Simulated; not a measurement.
Input and command of a calculation (plane waves; scalar-relativistic PAW potentials unless the input names others):

```yaml
crystal:
  lattice:
    - [0.0, -6.661821405, 0.0]
    - [0.0, -2.220607135, 9.4492875342]
    - [-9.6155109536, -3.3309107025, 0.0]
  atoms:
    - { symbol: Ni, position: [0.6105178298, 1.0071672965, 0.7913524323], spin: 4.0 }
    - { symbol: Zn, position: [0.8014458676, 0.9975816345, 0.4017152371] }
    - { symbol: Zn, position: [0.2018753904, 0.9979714217, 0.6022248923] }
    - { symbol: Zn, position: [0.403140789, 1.0001694834, 0.1953501465] }
    - { symbol: Zn, position: [0.0019031614, 1.0010050383, -0.0038133505] }
    - { symbol: Zn, position: [0.3802406313, 0.6707418758, 0.8000932889] }
    - { symbol: Zn, position: [0.5772806917, 0.6661447419, 0.4004523432] }
    - { symbol: Zn, position: [0.9800566159, 0.662838878, 0.5994334258] }
    - { symbol: Zn, position: [0.1769220606, 0.6672649738, 0.2003870811] }
    - { symbol: Zn, position: [0.7771736076, 0.6712788222, -0.0017612384] }
    - { symbol: Zn, position: [0.1509131993, 0.335798795, 0.8034127274] }
    - { symbol: Zn, position: [0.3535470251, 0.3313733244, 0.4028336466] }
    - { symbol: Zn, position: [0.750375306, 0.3309750454, 0.6051282552] }
    - { symbol: Zn, position: [0.9520166804, 0.3344396281, 0.2026571259] }
    - { symbol: Zn, position: [0.5510903887, 0.3362714735, 0.0035033835] }
    - { symbol: S, position: [0.5083347845, 0.2480821479, 0.8075593855] }
    - { symbol: S, position: [0.715044693, 0.2481869306, 0.4033251877] }
    - { symbol: S, position: [0.1133020502, 0.2488357863, 0.6036372614] }
    - { symbol: S, position: [0.3135361079, 0.2501808737, 0.2023937674] }
    - { symbol: S, position: [0.912541546, 0.2511971447, 0.002695361] }
    - { symbol: S, position: [0.0745327361, 0.585605924, 0.8003994467] }
    - { symbol: S, position: [0.2736807461, 0.5812981983, 0.3992027938] }
    - { symbol: S, position: [0.6721053661, 0.5815720239, 0.6006911002] }
    - { symbol: S, position: [0.8709119002, 0.5851527569, 0.1991534518] }
    - { symbol: S, position: [0.4724257677, 0.5858043338, 0.000404712] }
    - { symbol: S, position: [0.3104397914, 0.9207453518, 0.8002122396] }
    - { symbol: S, position: [0.4942434182, 0.9160396439, 0.3986069953] }
    - { symbol: S, position: [0.8952760271, 0.9108679905, 0.6032245133] }
    - { symbol: S, position: [0.0939020839, 0.916797331, 0.1986536036] }
    - { symbol: S, position: [0.6931369691, 0.9213835188, -0.0104275827] }
  host:
    lattice:
      - [1.9231021907, 1.1103035675, 9.4492875342]
      - [-1.9231021907, 1.1103035675, 9.4492875342]
      - [0.0, -2.220607135, 9.4492875342]
    atoms:
      - { symbol: Zn, position: [0.9999659065, 0.9999659065, 0.9999659065] }
      - { symbol: Zn, position: [0.2222538456, 0.2222538456, 0.2222538456] }
      - { symbol: Zn, position: [0.4445320866, 0.4445320866, 0.4445320866] }
      - { symbol: S, position: [0.0832951075, 0.0832951075, 0.0832951075] }
      - { symbol: S, position: [0.527853098, 0.527853098, 0.527853098] }
      - { symbol: S, position: [0.3054259557, 0.3054259557, 0.3054259557] }
basis:
  ecutwfc: 420
  xc_grid: 2
kpoints:
  mp_grid: { grid: [2, 2, 2], shift: [0.0, 0.0, 0.0], kspacing: 0.3 }
hamiltonian:
  xc: pbe
scf:
  occupations: { method: gaussian, width: 0.01 }
  max_iter: 50
output:
  forces: true
  eigenvalues: true
magnetization:
  spin_polarized: true
```

```bash
dft run input.yaml --threads 4 --pin off --max-ram 10240MiB --backend cpu --events-out ev --progress --plain --runs-dir out
```

What will the program do with this input?

The program refuses it, because of a mesh typed together with a spacing (kpoints.mp_grid.kspacing: not typed → 0.3). Without that key it is accepted.

Abridged log:
```
Error: invalid value for `kpoints.mp_grid.kspacing`: mutually exclusive with `grid` — set one or the other
```